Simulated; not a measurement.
**PbCN2 — electrostatic potentials at the N nuclei**

Cell: a Materials Project structure (computed, not necessarily an observed phase), atoms as given.

Space group Pnma (No. 62); a = 5.5437, b = 3.8614, c = 12.0141 Å.

| site | Wyckoff | site symmetry | x | y | z |
| --- | --- | --- | --- | --- | --- |
| Pb | 4c | .m. | 0.8865 | 0.2500 | 0.1342 |
| C | 4c | .m. | 0.6186 | 0.2500 | 0.9005 |
| N9 | 4c | .m. | 0.6738 | 0.7500 | 0.4399 |
| N13 | 4c | .m. | 0.0802 | 0.7500 | 0.3573 |

One atom of each set is listed.

All values are calculated (DFT, PBE, plane waves and PAW, scalar-relativistic, 420 eV cutoff, Γ-centred 5×7×3 k-points, Fermi–Dirac smearing 0.02 eV), not measured.

The potential at a nucleus is that of all electrons and the other nuclei. A higher potential binds the core electrons more strongly, so differences between sites of one element are the initial-state part of core-level shifts.

Question: Rank the N sites by the potential at the nucleus, lowest first, and give each against the lowest.
A. N13: 1 C at 1.22 Å; also 2 Pb at 2.57 Å
B. N9: 1 C at 1.24 Å; also 3 Pb at 2.36–2.66 Å

Answer: A (0.00 V), B (0.20 V).

The largest force is 0.4 eV/Å, so the atoms aren't at the calculated equilibrium and relaxing them would move these values.

The run behind this (16 atoms in its input) took 20 s on one thread of Intel Xeon 6975P-C (Granite Rapids), with a peak memory of 0.78 GiB. Command: `dft run input.yaml --threads 1 --pin off --max-ram 3072MiB --backend cpu --events-out ev --progress --plain --runs-dir out`. The host was shared, so the time is rough. The program was a development build.
